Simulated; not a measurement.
Set up this calculation, as the native input.

```yaml
Task: single point
Functional: PBE
Potentials_or_basis: built-in PAW
Cutoff: "420 eV (not typed: the program's choice for these potentials)"
k_mesh: 9 × 9 × 8
Occupations: gaussian, width 0.025 eV
Spin: no spin polarisation
```

The system is NbRu.

```
Ru Nb
1.0
     3.00000    0.00000    0.00000
     0.00000    3.00000    0.00000
     0.00000    0.00000    3.38000
Ru Nb
1 1
Direct
  0.50000 0.50000 0.50000
  0.00000 0.00000 0.00000
```

The input as run:

input.yaml

```yaml
crystal:
  lattice:
    - [3.0, 0.0, 0.0]
    - [0.0, 3.0, 0.0]
    - [0.0, 0.0, 3.38]
  atoms:
    - { symbol: Ru, position: [0.5, 0.5, 0.5] }
    - { symbol: Nb, position: [0.0, 0.0, 0.0] }
hamiltonian:
  xc: pbe
  pseudopotentials: { kind: paw }
kpoints:
  mp_grid: { grid: [9, 9, 8] }
scf:
  occupations: { method: gaussian, width: 0.025 }
output:
  forces: true
  stress: true
  eigenvalues: true
```

Potentials or basis: built-in PAW.

Launch:

```bash
$ dft run input.yaml --threads 2 --pin off --max-ram 5632MiB --backend cpu --events-out ev --progress --plain --runs-dir out
```

Results of the run:

- Pressure: 12.8 GPa
- Band gap on the k mesh: none (metal or under the smearing width)

Run time: 2.3 s on 2 threads of Intel(R) Xeon(R) Processor @ 2.50GHz (Skylake/Cascade Lake), with other jobs on the host, peak memory 0.36 GiB.
